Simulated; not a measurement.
Input and command of a calculation (plane waves; scalar-relativistic PAW potentials unless the input names others):

```yaml
crystal:
  lattice:
    - [0.1676269242, 2.9800342081, 2.9800342081]
    - [2.9800342081, 0.1676269242, 2.9800342081]
    - [3.1476611323, 3.1476611323, 0.0]
  atoms:
    - { symbol: In, position: [0.0, 0.0, 0.0] }
    - { symbol: P, position: [0.75, 0.75, 0.75] }
basis:
  ecutwfc: 420
kpoints:
  mp_grid: { grid: [10, 10, 10] }
hamiltonian:
  xc: pbe
scf:
  occupations: { method: gaussian, width: 0.05 }
  max_iter: 80
output:
  forces: true
  eigenvalues: true
  stress: true
magnetization:
  spin_polarized: many
```

```bash
dft run input.yaml --threads 1 --pin off --max-ram 2560MiB --backend cpu --events-out ev --progress --plain --runs-dir out
```

Task: Will this input run?

Result: The program refuses it, because of a value of the wrong type (magnetization.spin_polarized: not typed → "many"). Without that key it is accepted.

Abridged log:
```
Error: YAML parse error: error: line 23 column 19: invalid boolean (strict mode expects true/false)
  --> <input>:23:19
   |
21 |   stress: true
22 | magnetization:
23 |   spin_polarized: many
   |                   ^ invalid boolean (strict mode expects true/false)
```